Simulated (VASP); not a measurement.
Wanted: the native input for a VASP 6.6.1 run.

```
Task                   : atomic charges
Functional             : vdW-DF-cx
Potentials or basis    : VASP PAW PBE potentials, release 64 (W_sv, B)
Cutoff                 : 520 eV
k mesh                 : 10 × 10 × 9
Occupations            : fermi-dirac, width 0.1 eV
Spin                   : no spin polarisation
Further INCAR settings : ALGO = VeryFast; EDIFF = 1e-07; ISYM = 1
```

The structure of B2W lies in POSCAR:

```
B2W
3.02
    1.000000000000      0.000000000000      0.000000000000
   -0.500000000000      0.866025403775      0.000000000000
    0.000000000000      0.000000000000      1.009933774834
W B
1 2
Direct
    0.0000000000      0.0000000000      0.0000000000
    0.6666666667      0.3333333333      0.5000000000
    0.3333333333      0.6666666667      0.5000000000
```

These files were run (other wordings do the same):

INCAR

```
  PREC = Accurate
  ENCUT = 520
  EDIFF = 1E-7
  ISMEAR = -1
  SIGMA = 0.1
  LREAL = False
  LASPH = True
  NELM = 100
  ALGO = VeryFast
  ISIF = 2
  LWAVE = False
  LCHARG = True
  GGA = CX
  LUSE_VDW = True
  AGGAC = 0.0
  LORBIT = 11
  LELF = True
  LVHAR = True
  ISYM = 1
```

KPOINTS

```
regular mesh
0
Gamma
  10 10 9
```

Potentials or basis: VASP PAW PBE potentials, release 64 (W_sv, B).

Command:

```bash
$ cat potpaw_PBE.64/W_sv/POTCAR potpaw_PBE.64/B/POTCAR > POTCAR
$ mpirun -np 1 vasp_std > vasp.out
```

It gave:

```
Pressure                                              : 35.0 GPa
Band gap on the k mesh                                : none (metal or under the smearing width)
Valence electrons inside the program's atomic spheres : W 12.40; B 2.10
```

Caveat: the pressure on the cell as given is tens of GPa; the PAW data sets were made with another functional, which shifts forces and pressure a little.

It took 31 s on 1 thread of Intel(R) Xeon(R) Platinum 8488C (Sapphire Rapids), on a shared host, peak memory 0.28 GiB.
